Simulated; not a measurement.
A vibration from a frozen displacement in Al2O3

The calculation used DFT LDA, scalar-relativistic, plane waves, PAW. The runs took a 420 eV cutoff, a Γ-centred 6×6×6 mesh and Gaussian smearing (0.05 eV). No spin polarisation. Energies are free energies at this smearing, counted from the undisturbed cell; pressure is positive in compression.

Reference structure (relaxed at this level; this form isn't the usual structure):

```
Al O
1.0
     4.81718   -2.73394    0.00000
     4.81718    2.73394    0.00000
     0.00000    0.00000    4.88929
Al O
4 6
Cartesian
  8.0188 -0.8817 4.5522
  1.6155 -0.8817 4.5522
  8.0188 0.8817 2.1076
  1.6155 0.8817 2.1076
  4.8172 -1.5347 2.4071
  7.5047 -0.6542 2.8683
  2.1297 -0.6542 2.8683
  7.5047 0.6542 0.4236
  2.1297 0.6542 0.4236
  4.8172 1.5347 4.8517
```

Every O atom is moved by x along the Cartesian unit vector (-0.965, -0.190, -0.179); the cell and all other atoms stay fixed. The cell's volume is 128.78 Å³; the moved atoms weigh 95.994 u together and the others 107.926 u.

| x (Å) | ΔE (meV/cell) | total force on the moved atoms along the move (eV/Å) | pressure (GPa) |
| --- | --- | --- | --- |
| -0.1000 | 587.26 | 11.7750 | 1.6545 |
| -0.0750 | 330.21 | 8.7989 | 0.9089 |
| -0.0500 | 146.97 | 5.8651 | 0.3832 |
| -0.0250 | 36.86 | 2.9427 | 0.0775 |
| 0.0000 | 0.00 | 0.0002 | -0.0060 |
| 0.0250 | 37.29 | -2.9947 | 0.1357 |
| 0.0500 | 150.45 | -6.0756 | 0.5068 |
| 0.0750 | 342.08 | -9.2776 | 1.1123 |
| 0.0875 | 468.36 | -10.9354 | 1.5053 |
| 0.1000 | 615.64 | -12.6375 | 1.9596 |

Question: What frequency belongs to this motion?

Answer: The force constant is k = −dF/dx = 118.748 eV/Å², from the parabola through x = -0.0250, 0 and 0.0250. In every cell the moved atoms swing against the rest, so the mass is μ = m₁m₂/(m₁ + m₂) = 50.805 u, and ν̃ = 521.5 cm⁻¹ × √(|k|/μ) = 797 cm⁻¹. The pattern needn't be a normal mode: ν̃² is then a weighted mean of the squared nonzero frequencies at the zone centre of this cell, taken without macroscopic field, so it lies between the lowest and the highest of them.

Question: How far does the harmonic law reach?

Answer: At x = -0.100 Å, kx²/2 = 593.74 meV against the computed 587.26 meV (-1.1 %): the well is still close to harmonic there.

Cost: 10 runs of about 14 core-minutes in all, on Intel Xeon Processor @ 2.50GHz (Skylake/Cascade Lake) (shared hosts).